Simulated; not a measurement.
**One geometry of Ti$_{3}$AlN, one setting changed: set of potentials**

Method: DFT PBE, scalar-relativistic, plane waves. The atoms stay where they are, in a cell that isn't relaxed at these levels; pressure is positive in compression.

```cif
data_structure
_symmetry_space_group_name_H-M 'P 1'
_symmetry_Int_Tables_number 1
_cell_length_a 4.1170
_cell_length_b 4.1170
_cell_length_c 4.1170
_cell_angle_alpha 90.000
_cell_angle_beta 90.000
_cell_angle_gamma 90.000
_cell_volume 69.78
loop_
_atom_site_label
_atom_site_type_symbol
_atom_site_fract_x
_atom_site_fract_y
_atom_site_fract_z
_atom_site_occupancy
Ti1 Ti 0.50000 0.00000 0.50000 1
Ti2 Ti 0.50000 0.50000 0.00000 1
Ti3 Ti 0.00000 0.50000 0.50000 1
Al1 Al 0.00000 0.00000 0.00000 1
N1 N 0.50000 0.50000 0.50000 1
```

```json
{"Γ-centred k-mesh": "10×10×10", "occupation rule": "Gaussian smearing, 0.1 eV", "spin treatment": "unpolarised"}
```

| set of potentials | cutoff (eV) | gap on mesh (eV) | P (GPa) |
| --- | --- | --- | --- |
| PAW (default set) | 420 | metal | 1.2 |
| PAW (harder set) | 900 | metal | 1.2 |
| norm-conserving potentials | 1240 | metal | 1.2 |

Timing: 3 timed runs behind this (PBE single point; inputs of 5 atoms) needed 11 to 32 s of wall time each, on one thread of Intel Xeon Platinum 8259CL (Skylake/Cascade Lake). The hosts were shared, so the times are rough. The program was a development build.
